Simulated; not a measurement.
# Tuning gaps by epitaxial strain

Plane-wave DFT, PBEsol, scalar-relativistic PAW potentials, cutoff 420 eV, no spin-orbit coupling; no spin polarisation. Equal strain along a and b of the conventional cell, c and the atoms relaxed; gaps sought over the whole zone.

```csv
crystal,strain: gap (eV)
CdTe (P6_3mc),-6.0 %: 0.378; -4.0 %: 0.560; -2.0 %: 0.658; +0.0 %: 0.684; +2.0 %: 0.590; +4.0 %: 0.465; +6.0 %: 0.394
SnO₂ (P4_2/mnm),-4.5 %: 1.353; -3.0 %: 1.203; -1.5 %: 1.058; +0.0 %: 0.920; +1.5 %: 0.797; +3.0 %: 0.696; +4.5 %: 0.620
ZnO (P6_3mc),-6.0 %: 0.588; -4.0 %: 0.633; -2.0 %: 0.672; +0.0 %: 0.704; +2.0 %: 0.723; +4.0 %: 0.731; +6.0 %: 0.748
BP (F-43m),-4.5 %: 0.493; -3.0 %: 0.706; -1.5 %: 0.913; +0.0 %: 1.113; +1.5 %: 0.817; +3.0 %: 0.536; +4.5 %: 0.267
```

Task: What are the slopes on either side of zero strain, and why can they differ?

Result: CdTe (P6_3mc) +13 and -47; SnO₂ (P4_2/mnm) -92 and -82; ZnO (P6_3mc) +16 and +10; BP (F-43m) +133 and -197 meV per % (over the first step on the compressive side, then on the tensile side; a positive slope means the gap grows as the plane is stretched). The slope drops from the first side to the second in CdTe (P6_3mc), BP (F-43m). The gap is the smallest distance between any valence top and conduction valley, so its slope drops where another pair takes over. In BP (F-43m) the shear part of the strain lowers the cubic symmetry and splits a degenerate band edge or a set of equal valleys, and whichever member moves into the gap sets it on each side of zero. In CdTe (P6_3mc) the strain keeps the symmetry, so nothing splits at zero; most likely two bands or valleys cross within a step of it. Relaxations kept the strained cell's symmetry, so distortions at large strain weren't sought, and coherent films seldom hold more than 2 to 3 %. Splitting by shear is how strain cuts scattering and transport mass in Si and Ge channels; masses under strain weren't computed. The slope of one pair of band edges is as a rule more reliable than the Kohn–Sham gap, while the strain at which pairs cross shifts with the functional.

Spin-orbit coupling, left out, matters for the members with heavy elements.

Cost: about 16 core-minutes for the runs cited, on Arm Neoverse V1, Intel Xeon Platinum 8488C (Sapphire Rapids), Arm Neoverse V2 (shared hosts).